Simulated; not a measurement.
CuO:

```
Cu O
1.0
    -2.34185    1.71130    0.00000
     0.85003    0.00000   -5.05787
    -2.34185   -5.13390    0.00000
Cu O
4 4
Direct
  0.24800 0.00060 0.24330
  0.74800 0.00060 0.74330
  0.99800 0.50060 0.49330
  0.49800 0.50060 0.99330
  0.70720 0.75060 0.28410
  0.20720 0.75060 0.78410
  0.78880 0.25060 0.20250
  0.30482 0.24579 0.75612
```

Base run:

| Quantity | Value |
| --- | --- |
| Program | unnamed code |
| Functional | r2SCAN |
| Potentials or basis | built-in PAW |
| Cutoff | 500 eV (not typed: the program's choice for these potentials) |
| k mesh | 9 × 5 × 5 |
| Occupations | fermi-dirac, width 0.05 eV |
| Spin | no spin polarisation |
| Hubbard terms | Cu d U = 5.3 eV |

Its results: band gap on the k mesh none (metal or under the smearing width); pressure 4.3 GPa; largest force 2.670 eV/Å.

The run is repeated on the same cell with these changes: functional from r2SCAN to PBE; cutoff from 500 eV (not typed: the program's choice for these potentials) to 800 eV; hubbard terms from Cu d U = 5.3 eV to none; hubbard projectors from ortho-atomic (the default) to none. What comes out?

Band gap on the k mesh none (metal or under the smearing width); pressure 8.9 GPa; largest force 2.625 eV/Å.

Several settings changed at once, so the effect can't be laid on one alone.

Caveats: the run has no spin polarisation; forces of over 1 eV/Å show positions far from the minimum, so gaps and moduli don't describe the material at rest; U without spin polarisation on a metal has little footing (some runs); the PAW data sets come from PBE, with cores solved anew for the run's functional, which leaves a small shift of forces and pressure (some runs); semilocal functionals often make such compounds metallic where correlation or magnetic order opens a gap, which also shifts bond lengths (some runs).

Wall time of the runs with 8 atoms in the input: PBE single point, 33 s; r2SCAN+U band structure, 94 s. They ran on 4 threads of Arm Neoverse V1. Launch command: `dft run input.yaml --threads 4 --pin off --max-ram 11264MiB --backend cpu --events-out ev --progress --plain --runs-dir out`. Each time covers all that its run computed. The hosts were shared, so the times are rough. The program was a development build.
